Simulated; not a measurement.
**YP: energies, forces and stress near the listed structure**

Aim: see how energy, forces, stress and gap of YP answer to random distortions, swapped elements, distortions that keep the symmetry, other functionals. Nothing is relaxed unless a step says so.

Computed with an electronic-structure code (DFT PBEsol, scalar-relativistic, plane waves, PAW, unless a step's input says otherwise).

2 further runs of the same task are left out: 1 that didn't finish, 1 set aside as unsound or not needed.

### 1 The structure to begin with

Symmetry: Fm-3m, No. 225, cubic system. Conventional cell: a = 5.662 Å, b = 5.662 Å, c = 5.662 Å, α = 90.00°, β = 90.00°, γ = 90.00°. Around Y (site symmetry m-3m) lie 6 P at 2.83 Å. P (site symmetry m-3m) is surrounded by 6 Y at 2.83 Å.

Structure file:

```xyz
2
Lattice="0.0000 2.8310 2.8310 2.8310 0.0000 2.8310 2.8310 2.8310 0.0000" Properties=species:S:1:pos:R:3 pbc="T T T"
Y     2.8310    2.8310    2.8310
P     0.0000    0.0000    0.0000
```

The structure comes from the Crystallography Open Database.

### 2 Substitution of an element, cell strained: P → As, first probe

What differs from the listed cell: As takes all sites of P, and lengths are scaled by 1.024 as a first guess of the size; strain xx, yy, zz, yz, xz, xy = -1.1, -1.1, -1.1, +0.0, +0.0, +0.0 %.

input.yaml reads:

```yaml
crystal:
  lattice:
    - [0.0, 2.8665745176, 2.8665745176]
    - [2.8665745176, 0.0, 2.8665745176]
    - [2.8665745176, 2.8665745176, 0.0]
  atoms:
    - { symbol: "Y", position: [0.5, 0.5, 0.5] }
    - { symbol: As, position: [0.0, 0.0, 0.0] }
basis:
  ecutwfc: 420
kpoints:
  mp_grid: { grid: [6, 6, 6] }
hamiltonian:
  xc: pbesol
scf:
  occupations: { method: gaussian, width: 0.1 }
output:
  forces: true
  stress: true
  eigenvalues: true
```

Launch:

```sh
$ dft run input.yaml --threads 1 --pin off --max-ram 1331MiB --backend cpu --events-out ev --progress --plain --runs-dir out
```

Standard output, shortened:

```text
Warning: RAYON_NUM_THREADS=1 ignored (pool sized by the plan → 1); use --threads N
[...]
Pseudopotentials: kind: paw
Pseudopotential: Y, paw, valence charge 11, recommended cutoff 420 eV (normal), Y.paw
Pseudopotential: As, paw, valence charge 15, recommended cutoff 420 eV (normal), As.paw
Functional definition: PBEsol
[...]
Crystal: 2 atoms, lattice volume = 47.111 Å³
Basis set: ecut = 420 eV, 941 PW (Γ), exchange–correlation on 60×60×60 points (8 copies of the dense FFT grid, shifted against one another)
Bands: 17, of which v1, the nominal top of the filled ones, is band 13 counted from 1 (12 counted from 0)
Symmetry: 48 space group operations
Space group: Fm-3m (ITA 225), of the structure as read, at distance tolerance 3.6e-5 Å
k-points: 16 of 216
[...]
SCF iter   1: F=—  HF=-8611.275179 eV  |F-HF|=—  |Δ(HF+E_count)|=         —  Δρ=1.94e-3  dr2=1.50e-3  ethr=1.77e-3  ⟨swp⟩=5.7  Hψ=1255  notcnv=0
[...]
SCF iter   6: F=-8611.273964 eV  HF=-8611.273964 eV  |F-HF|=1.60e-10  |Δ(HF+E_count)|=   9.53e-9  Δρ=2.41e-6  dr2=8.09e-10  ethr=1.09e-10  ⟨swp⟩=2.1  Hψ=860  notcnv=0
[...]
SCF converged after 6 iterations
Free energy (F): -8611.273964 eV
[...]
E sigma→0 (E₀):  -8611.272405 eV
Entropy (-TS):   -0.003118 eV (-1.559 meV/atom)
Fermi energy:    10.716673 eV
[...]
--- Forces (eV/Å), atoms counted from 1 ---
  atom   1  Y      0.00000000    -0.00000000     0.00000000
  atom   2  As    -0.00000000     0.00000000     0.00000000
[...]
--- Stress (GPa, compression-positive) ---
        0.777226      -0.000000      -0.000000
       -0.000000       0.777226       0.000000
       -0.000000       0.000000       0.777226
  P = ⅓ Tr σ = 0.7772 GPa (7.772 kbar)
--- Band table (eV; the first three rows and the last of 16) ---
  k-point 0: bands = ["-31.1750", "-23.4747", "-23.4747", "-23.4586", "-23.4586", "-23.4586", "-11.1552", "-11.1552", "-11.1552", "-0.1346", "11.5118", "11.5118", "11.5118", "12.3268", "12.3268", "12.3268", "13.1630"]
[...]
```

It took 2.7 s on 1 thread of an x86-64 CPU, shared host; peak memory 0.33 GiB.

### 3 One element swapped, cell strained: P → As

Edit input.yaml of step 2 so:

```diff
@@ -11,3 +11,3 @@
 kpoints:
-  mp_grid: { grid: [6, 6, 6] }
+  mp_grid: { grid: [12, 12, 12] }
 hamiltonian:
@@ -20 +20,5 @@
   eigenvalues: true
+  write_density: true
+  write_potential: true
+  elf: true
+  volumetric_format: npy
```

Launch:

```sh
$ dft run input.yaml --threads 1 --pin off --max-ram 1331MiB --backend cpu --events-out ev --progress --plain --runs-dir out
```

Standard output, shortened:

```text
Warning: RAYON_NUM_THREADS=1 ignored (pool sized by the plan → 1); use --threads N
[...]
[... 4 set-up lines as earlier in the session ...]
[...]
Crystal: 2 atoms, lattice volume = 47.111 Å³
Basis set: ecut = 420 eV, 941 PW (Γ), exchange–correlation on 60×60×60 points (8 copies of the dense FFT grid, shifted against one another)
Bands: 17, of which v1, the nominal top of the filled ones, is band 13 counted from 1 (12 counted from 0)
[... 2 set-up lines as earlier in the session ...]
k-points: 72 of 1728
[...]
SCF iter   1: F=—  HF=-8611.282757 eV  |F-HF|=—  |Δ(HF+E_count)|=         —  Δρ=2.15e-3  dr2=2.23e-3  ethr=1.77e-3  ⟨swp⟩=5.8  Hψ=5719  notcnv=0
[...]
SCF iter   6: F=-8611.281307 eV  HF=-8611.281307 eV  |F-HF|=5.82e-11  |Δ(HF+E_count)|=   1.36e-8  Δρ=2.99e-6  dr2=1.23e-9  ethr=1.31e-10  ⟨swp⟩=5.0  Hψ=6768  notcnv=0
[...]
SCF converged after 6 iterations
Free energy (F): -8611.281307 eV
[...]
E sigma→0 (E₀):  -8611.280610 eV
Entropy (-TS):   -0.001394 eV (-0.697 meV/atom)
Fermi energy:    10.969871 eV
[...]
--- Forces (eV/Å), atoms counted from 1 ---
  atom   1  Y      0.00000000    -0.00000000     0.00000000
  atom   2  As    -0.00000000     0.00000000     0.00000000
[...]
--- Stress (GPa, compression-positive) ---
        0.653867      -0.000000      -0.000000
       -0.000000       0.653867       0.000000
        0.000000       0.000000       0.653867
  P = ⅓ Tr σ = 0.6539 GPa (6.539 kbar)
--- Band table (eV; the first three rows and the last of 72) ---
  k-point 0: bands = ["-31.1711", "-23.4905", "-23.4905", "-23.4743", "-23.4743", "-23.4743", "-11.1516", "-11.1516", "-11.1516", "-0.1419", "11.5045", "11.5045", "11.5045", "12.3279", "12.3279", "12.3279", "13.1637"]
[...]
```

Run time: 7.7 s. Hardware: 1 thread of an x86-64 CPU, shared host; peak memory 0.37 GiB.

Axes a, b and c in the maps are those of this run's conventional cell (a, b, c = 5.733, 5.733, 5.733 Å).

Density in a lattice plane of the grid's cell (edges 5.73 and 5.73 Å, at 0.000 of the third edge), which holds Y and As.

Ten even steps from ' ' (0.09 e/Å³) to '@' (33.88 e/Å³):
```
++--..                ......                ..--
..                                              
                                                
                                                
                                                
                                                
                                                
                        ..                      
....                ..--++--..                ..
  ..                ::**@@**::                ..
....                ..--++--..                ..
                        ..                      
                                                
                                                
                                                
                                                
                                                
..                                              
++--..                ......                ..--
@@**::                ..  ..                ::**
```
Columns run along the first of these edges and rows up along the second, over one cell in 24 and 20 even steps from the bottom left corner. Atoms in the plane (fractional): Y at (0.00, 0.50), Y at (0.50, 0.00), As at (0.00, 0.00), As at (0.50, 0.50).

ELF in the same plane.

Ten even steps from ' ' (0.08) to '@' (0.86):
```
..::==######--..++@@@@%%##%%@@@@++..--######==::
==++**##%%##--  ::**@@@@@@@@@@##::  --##%%##**++
######%%##**::    ::++##%%##++::    ::**##%%####
########**==..        ......        ..==**######
--------::......::--------------::......::------
....        ..==**##############**==..        ..
%%##++::    ::**##%%##########%%##**::    ::++##
@@@@@@**::  --##%%##**++==++**##%%##--  ::##@@@@
##%%@@@@++..--######==::..::==######--..++@@@@%%
--**@@@@**..--####**--..::..--**####--..**@@@@**
##%%@@@@++..--######==::..::==######--..++@@@@%%
@@@@@@##::  --##%%##**++==++**##%%##--  ::**@@@@
%%##++::    ::**##%%##########%%##**::    ::++##
....        ..==**##############**==..        ..
--------::......::--------------::......::------
########**==..        ......        ..==**######
######%%##**::    ::++##%%##++::    ::**##%%####
==++**##%%##--  ::##@@@@@@@@@@**::  --##%%##**++
..::==######--..++@@@@%%##%%@@@@++..--######==::
::..--**####--..**@@@@**--**@@@@**..--####**--..
```
Columns run along the first of these edges and rows up along the second, over one cell in 24 and 20 even steps from the bottom left corner. Atoms in the plane (fractional): Y at (0.00, 0.50), Y at (0.50, 0.00), As at (0.00, 0.00), As at (0.50, 0.50).

Both are smooth fields of the valence electrons: close to the nuclei they are not physical.

Outside the cores ELF peaks at 0.71 beside As, off the lines to its neighbours, 1.2 Å from As.

### 4 Variant: occupations.method tetrahedron, width left out

Edit input.yaml of step 3 so:

```diff
@@ -15,10 +15,6 @@
 scf:
-  occupations: { method: gaussian, width: 0.1 }
+  occupations: { method: tetrahedron }
 output:
   forces: true
+  eigenvalues: true
   stress: true
-  eigenvalues: true
-  write_density: true
-  write_potential: true
-  elf: true
-  volumetric_format: npy
```

Launch:

```sh
$ dft run input.yaml --threads 1 --pin off --max-ram 1331MiB --backend cpu --events-out ev --progress --plain --runs-dir out
```

Standard output, shortened:

```text
Warning: output.forces, output.stress, relax.cell or npt_langevin: where a Kohn–Sham band that disperses or a degenerate level is filled in part under the method tetrahedron, the forces or the stress that this run publishes need not agree with its energy (scf.occupations.method in the [...]
Warning: RAYON_NUM_THREADS=1 ignored (pool sized by the plan → 1); use --threads N
[...]
[... 4 set-up lines as earlier in the session ...]
[...]
Crystal: 2 atoms, lattice volume = 47.111 Å³
Basis set: ecut = 420 eV, 941 PW (Γ), exchange–correlation on 60×60×60 points (8 copies of the dense FFT grid, shifted against one another)
Bands: 17, of which v1, the nominal top of the filled ones, is band 13 counted from 1 (12 counted from 0)
[... 2 set-up lines as earlier in the session ...]
k-points: 72 of 1728
[...]
SCF iter   6: F=-8611.280859 eV  HF=-8611.280859 eV  |F-HF|=5.33e-10  |Δ(HF+E_count)|=   1.00e-6  Δρ=6.11e-6  dr2=1.64e-8  ethr=3.85e-10  ⟨swp⟩=4.0  Hψ=3875  notcnv=0
[...]
SCF converged after 6 iterations
Stability not checked: this state was not tested for a lower state beside it, because cold or Methfessel-Paxton smearing, or corrected tetrahedra, fill the levels in a way that the test cannot read (fill_not_monotonic; see scf.lower_state_search)
Free energy (F): -8611.280859 eV
[...]
E sigma→0 (E₀):  -8611.280859 eV
Entropy (-TS):   -0.000019 eV (-0.010 meV/atom)
Fermi energy:    10.940840 eV
[...]
--- Forces (eV/Å), atoms counted from 1 ---
  atom   1  Y      0.00000000    -0.00000000    -0.00000000
  atom   2  As     0.00000000    -0.00000000     0.00000000
[...]
--- Stress (GPa, compression-positive) ---
        0.708075      -0.000000      -0.000000
       -0.000000       0.708075      -0.000000
       -0.000000      -0.000000       0.708075
  P = ⅓ Tr σ = 0.7081 GPa (7.081 kbar)
--- Band table (eV; the first three rows and the last of 72) ---
  k-point 0: bands = ["-31.1745", "-23.4802", "-23.4802", "-23.4641", "-23.4641", "-23.4641", "-11.1546", "-11.1546", "-11.1546", "-0.1372", "11.5092", "11.5092", "11.5092", "12.3270", "12.3270", "12.3270", "13.1630"]
[...]
```

It took 6.4 s on 1 thread of an x86-64 CPU, shared host; peak memory 0.37 GiB.

| run | ending | energy change | pressure (GPa) | gap (eV) | force (eV/Å) | cycles | time |
| --- | --- | --- | --- | --- | --- | --- | --- |
| step 3 | converged | 0 | 0.7 | 0.00 | 0.00 | 6 | 7.7 s |
| variant | converged | -0.1 meV/atom (σ→0) | 0.7 | 0.00 | 0.00 | 6 | 6.4 s |

Changing the smearing hardly moves the energy: -0.1 meV/atom.

### 5 Another functional, on a distorted cell: r2SCAN

Against the listed cell: strain xx, yy, zz, yz, xz, xy = -3.2, -3.2, -3.2, +0.0, +0.0, +0.0 %.

input.yaml reads:

```yaml
crystal:
  lattice:
    - [0.0, 2.74018152, 2.74018152]
    - [2.74018152, 0.0, 2.74018152]
    - [2.74018152, 2.74018152, 0.0]
  atoms:
    - { symbol: "Y", position: [0.5, 0.5, 0.5] }
    - { symbol: P, position: [0.0, 0.0, 0.0] }
basis:
  ecutwfc: 500
kpoints:
  mp_grid: { grid: [14, 14, 14] }
hamiltonian:
  xc: r2scan
scf:
  occupations: { method: gaussian, width: 0.1 }
output:
  forces: true
  stress: true
  eigenvalues: true
  populations: true
  write_density: true
  write_potential: true
  elf: true
  volumetric_format: npy
```

Launch:

```sh
$ dft run input.yaml --threads 1 --pin off --max-ram 1331MiB --backend cpu --events-out ev --progress --plain --runs-dir out
```

Standard output:

```text
Warning: RAYON_NUM_THREADS=1 ignored (pool sized by the plan → 1); use --threads N
Engine: dft, x86_64-unknown-linux-gnu
[... 1 set-up line as earlier in the session ...]
Pseudopotential: Y, paw, valence charge 11, recommended cutoff 500 eV (meta_gga), Y.paw
Pseudopotential: P, paw, valence charge 5, recommended cutoff 500 eV (meta_gga), P.paw
Functional definition: r2SCAN
  parameter k0 = 0.174
  parameter k1 = 0.065
  parameter a1 = 4.9479
  exchange = r2scan_x(k0 = k0, k1 = k1, a1 = a1)
  correlation = r2scan_c
Crystal: 2 atoms, lattice volume = 41.150 Å³
Basis set: ecut = 500 eV, 1037 PW (Γ), exchange–correlation on 120×120×120 points (64 copies of the dense FFT grid, shifted against one another)
Bands: 12, of which v1, the nominal top of the filled ones, is band 8 counted from 1 (7 counted from 0)
[... 1 set-up line as earlier in the session ...]
Space group: Fm-3m (ITA 225), of the structure as read, at distance tolerance 3.5e-5 Å
k-points: 104 of 2744
Non-local potential: Y, projectors of the file, l = 0: 3, l = 1: 2, l = 2: 2, l = 3: 1
Non-local potential: P, projectors of the file, l = 0: 2, l = 1: 2, l = 2: 2
PAW form: soft (Blöchl's): semilocal exchange-correlation on the pseudo side does not see the compensation charge
PAW frozen core: Y, regenerated for the run's functional (the file was generated under x = pbe(κ = 0.804, μ = 0.2195149727645171), c = pbe(β = 0.06672455060314922))
PAW frozen core: P, regenerated for the run's functional (the file was generated under x = pbe(κ = 0.804, μ = 0.2195149727645171), c = pbe(β = 0.06672455060314922))
PAW one-centre angular grid: Y, 590 points (default); XC on 160 Gauss nodes
PAW one-centre angular grid: P, 302 points (default); XC on 160 Gauss nodes
Initial density: superposition of atomic densities (neutral atoms: chi_scale 0, normalization atom), corrected by the library's trained network
Initial wavefunctions: pseudopotential atomic-orbital guess
Functional: x = r2scan, c = r2scan; τ floored in thin density (d = 2e-4 eV/Å³)
SCF iter   1: F=—  HF=-4622.436933 eV  |F-HF|=—  |Δ(HF+E_count)|=         —  Δρ=5.61e-3  dr2=1.64e-2  dr2_τ=1.54e-2  ethr=1.77e-3  ⟨swp⟩=5.7  Hψ=7826  notcnv=0
preconditioner: auto → Kerker (q_TF=auto, 2.331 Å⁻¹)  [metal: Δε(μ)=0.077 eV  Ē_g=8.534 eV  σ=0.100 eV  W_gap=0.37  n_scr=14 (ndim 8)  ℏωp=16.4 eV  f_vac=0.000  D(μ)=0.21/eV (n_scr^D=0)]
SCF iter   2: F=—  HF=-4622.494350 eV  |F-HF|=—  |Δ(HF+E_count)|=   5.74e-2  Δρ=4.27e-3  dr2=1.04e-2  dr2_τ=9.62e-5  ethr=1.03e-4  ⟨swp⟩=2.7  Hψ=3250  notcnv=0
SCF iter   3: F=—  HF=-4622.493173 eV  |F-HF|=—  |Δ(HF+E_count)|=   1.18e-3  Δρ=7.92e-4  dr2=3.01e-4  dr2_τ=1.05e-4  ethr=6.48e-5  ⟨swp⟩=2.0  Hψ=1669  notcnv=0
SCF iter   4: F=—  HF=-4622.493325 eV  |F-HF|=—  |Δ(HF+E_count)|=   1.52e-4  Δρ=3.55e-4  dr2=3.21e-5  dr2_τ=1.43e-6  ethr=1.88e-6  ⟨swp⟩=2.2  Hψ=1762  notcnv=0
SCF iter   5: F=—  HF=-4622.493351 eV  |F-HF|=—  |Δ(HF+E_count)|=   2.59e-5  Δρ=1.38e-4  dr2=1.11e-5  dr2_τ=4.59e-7  ethr=2.01e-7  ⟨swp⟩=2.5  Hψ=1881  notcnv=0
SCF iter   6: F=—  HF=-4622.493353 eV  |F-HF|=—  |Δ(HF+E_count)|=   1.98e-6  Δρ=2.03e-5  dr2=2.49e-7  dr2_τ=8.60e-9  ethr=6.93e-8  ⟨swp⟩=2.0  Hψ=1666  notcnv=0
SCF iter   7: F=-4622.493353 eV  HF=-4622.493353 eV  |F-HF|=5.70e-9  |Δ(HF+E_count)|=   9.73e-8  Δρ=5.34e-6  dr2=1.89e-8  dr2_τ=3.55e-10  ethr=6.25e-10  ⟨swp⟩=11.0  Hψ=9178  notcnv=0
SCF 1 converged in 7 iterations: F = -4622.493353 eV  dr2 = 1.89e-8
SCF converged after 7 iterations
Free energy (F): -4622.493353 eV
Harris-Foulkes:  -4622.493353 eV  (|F-HF|=5.70e-9)
Internal energy: -4622.492309 eV  (E = F + TS)
E sigma→0 (E₀):  -4622.492831 eV
Entropy (-TS):   -0.001044 eV (-0.522 meV/atom)
Fermi energy:    10.681419 eV
--- Per-component energies (eV) ---
  E_band       = -84.481669
  E_kinetic    = 381.008251
  E_local      = -589.748148  (includes V_loc(G=0)·N_el)
  E_nonlocal   = 83.662755
  E_hartree    = 187.602270
  E_xc         = -230.114796
  E_vxc        = -291.836203  (∫ρ·V_xc dr)
  E_paw        = -3417.767500  (= ΣΔE_a)
  E_vpaw       = -57.670364  (= ΣTr[D̂ρ^β])
  E_aug_tail   = 0.000004  (compensation charges beyond the density's cutoff)
  E_vtau       = 14.898646  (kinetic-family band-sum trace: ∫τ·v_τ [+ j·A + Jᵃ·Aᵃ] dr)
  E_ewald      = -1036.890350
  E_core_change = -0.244796  (= ΣΔE_core)
  E_smearing   = -0.001044  (= −TS)
  E_closure    = -0.000000  (closes the sum)
  Σ components = -4622.493353   (vs F -4622.493353, Δ=0.00e0)
--- Forces (eV/Å), atoms counted from 1 ---
  atom   1  Y      0.00000000    -0.00000000     0.00000000
  atom   2  P     -0.00000000     0.00000000    -0.00000000
  max |Σ_I F_I| component: 4.71e-29 eV/Å
--- Stress (GPa, compression-positive) ---
       11.985506       0.000000      -0.000000
        0.000000      11.985506      -0.000000
        0.000000       0.000000      11.985506
  P = ⅓ Tr σ = 11.9855 GPa (119.855 kbar)
--- Band table (eV; the first three rows and the last of 104) ---
  k-point 0: bands = ["-32.4630", "-11.7455", "-11.7455", "-11.7455", "-0.5609", "11.1152", "11.1152", "11.1152", "12.3910", "12.3910", "12.3910", "13.1650"]
  k-point 1: bands = ["-32.4614", "-11.7675", "-11.7473", "-11.7473", "-0.4811", "10.5959", "10.7410", "10.7410", "12.5342", "12.5342", "12.6506", "13.6077"]
  k-point 2: bands = ["-32.4571", "-11.8285", "-11.7522", "-11.7522", "-0.2507", "9.6243", "10.0897", "10.0897", "12.8400", "12.8400", "12.9775", "14.5812"]
  k-point 103: bands = ["-32.4220", "-11.9964", "-11.9525", "-11.8943", "0.9684", "8.0889", "8.1941", "8.3365", "13.4154", "14.7107", "15.5138", "16.6482"]
--- Löwdin populations: 2 sites ---
  site symbol       q [e]
     0      Y     10.5284
     1      P      5.4283
  spilling = 0.002706 (of n_electrons = 16.000000)
```

It took 16 s on 1 thread of an x86-64 CPU, shared host; peak memory 0.49 GiB.

By site:

| atom | Löwdin electrons |
| --- | --- |
| Y1 | 10.53 |
| P2 | 5.43 |

The maps below are laid out on this run's own conventional cell (a, b, c = 5.480, 5.480, 5.480 Å).

Density in a lattice plane of the grid's cell (edges 5.48 and 5.48 Å, at 0.000 of the third edge), which holds Y and P.

Ten even steps from '0' (0.03 e/Å³) to '9' (3.55 e/Å³):
```
001110002489998420001110
111110001257875210001111
111100000123332100000111
110000000001110000000001
000000000000000000000000
110000000001110000000001
332100000111111100000123
875210001111111110001257
998420001110001110002489
899621011110001111012699
998420001110001110002489
875210001111111110001257
332100000111111100000123
110000000001110000000001
000000000000000000000000
110000000001110000000001
111100000123332100000111
111110001257875210001111
001110002489998420001110
001111012699899621011110
```
Columns run along the first of these edges and rows up along the second, over one cell in 24 and 20 even steps from the bottom left corner. Atoms in the plane (fractional): Y at (0.00, 0.50), Y at (0.50, 0.00), P at (0.00, 0.00), P at (0.50, 0.50).

ELF in the same plane.

Ten even steps from ' ' (0.01) to '@' (0.85):
```
  ..++%%@@%%--::**@@@@%%##%%@@@@**::--%%@@%%++..
++**%%@@@@##--..--##@@@@@@@@@@##--..--##@@@@%%**
@@@@@@@@%%##--  ..--**%%@@%%**--..  --##@@@@@@@@
%%%%%%%%**==::    ..::------::..    ::==**%%%%%%
--------::::..::::--------------::::..::::------
----::..    ::==**%%%%%%%%%%%%%%**==::    ..::--
@@%%**--..  --##%%@@@@@@@@@@@@@@@@##--  ..--**%%
@@@@@@##--..--##@@@@%%**++**%%@@@@##--..--##@@@@
##%%@@@@**::--%%@@%%++..  ..++%%@@%%--::**@@@@%%
--**@@@@##::--%%@@%%::      ::%%@@%%--::##@@@@**
##%%@@@@**::--%%@@%%++..  ..++%%@@%%--::**@@@@%%
@@@@@@##--..--##@@@@%%**++**%%@@@@##--..--##@@@@
@@%%**--..  --##@@@@@@@@@@@@@@@@%%##--  ..--**%%
----::..    ::==**%%%%%%%%%%%%%%**==::    ..::--
--------::::..::::--------------::::..::::------
%%%%%%%%**==::    ..::------::..    ::==**%%%%%%
@@@@@@@@@@##--  ..--**%%@@%%**--..  --##%%@@@@@@
++**%%@@@@##--..--##@@@@@@@@@@##--..--##@@@@%%**
  ..++%%@@%%--::**@@@@%%##%%@@@@**::--%%@@%%++..
    ::%%@@%%--::##@@@@**--**@@@@##::--%%@@%%::  
```
Columns run along the first of these edges and rows up along the second, over one cell in 24 and 20 even steps from the bottom left corner. Atoms in the plane (fractional): Y at (0.00, 0.50), Y at (0.50, 0.00), P at (0.00, 0.00), P at (0.50, 0.50).

Both are smooth fields of the valence electrons: close to the nuclei they are not physical.

Outside the cores ELF peaks at 0.84 in the shell around P, 0.9 Å from P.

(Continued in part 2 of 2.)
